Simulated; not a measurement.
Relax this structure to zero stress and force, keeping its symmetry:

```cif
data_structure
_symmetry_space_group_name_H-M 'P 1'
_symmetry_Int_Tables_number 1
_cell_length_a 3.0530
_cell_length_b 3.0530
_cell_length_c 3.3890
_cell_angle_alpha 90.000
_cell_angle_beta 90.000
_cell_angle_gamma 90.000
_cell_volume 31.59
loop_
_atom_site_label
_atom_site_type_symbol
_atom_site_fract_x
_atom_site_fract_y
_atom_site_fract_z
_atom_site_occupancy
Ta1 Ta 0.50000 0.50000 0.50000 1
Ru1 Ru 0.00000 0.00000 0.00000 1
```

Level of theory: DFT PBEsol, scalar-relativistic, plane waves, PAW.

Plane waves to 420 eV, a k mesh through Γ of 14×14×12 on the computed 2-atom cell and Gaussian smearing (0.10 eV); no spin polarisation.

Problem. What does it relax to?

Solution. The volume goes down by 0.31 Å³/atom to 15.48 Å³/atom, and the energy falls by 5.7 meV/atom. Final structure:
```
CELL_PARAMETERS angstrom
3.02346 0.00000 0.00000
0.00000 3.02346 0.00000
0.00000 0.00000 3.38723
ATOMIC_POSITIONS crystal
Ta 0.50000 0.50000 0.50000
Ru 0.00000 0.00000 0.00000
```

Course of the relaxation (steps run on the plane waves of an earlier cell, and the basis is chosen afresh near the end, so energy and pressure can step there; trial steps that raised the energy were taken back; energies are free energies):

| step | E − E_final (meV/atom) | P (GPa) | V (Å³/atom) |
| --- | --- | --- | --- |
| 1 | 5.7 | -5.23 | 15.79 |
| 2 | 31.4 | 14.10 | 14.78 |
| 3 | -0.1 | -0.45 | 15.51 |
| 4 | -0.1 | 0.01 | 15.48 |
| 5 | 0.0 | 0.01 | 15.48 |

Spin–orbit coupling is left out, which can shift energies with elements as heavy as these.

Time and hardware: a run of the PBEsol cell relaxation behind this (2 atoms in its input) took 78 s on one thread of Arm Neoverse N1, with a peak memory of 0.44 GiB. Launch command: `dft run input.yaml --threads 1 --pin off --max-ram 1331MiB --backend cpu --events-out ev --progress --plain --runs-dir out`. The host was shared with other jobs. The program was a development build.
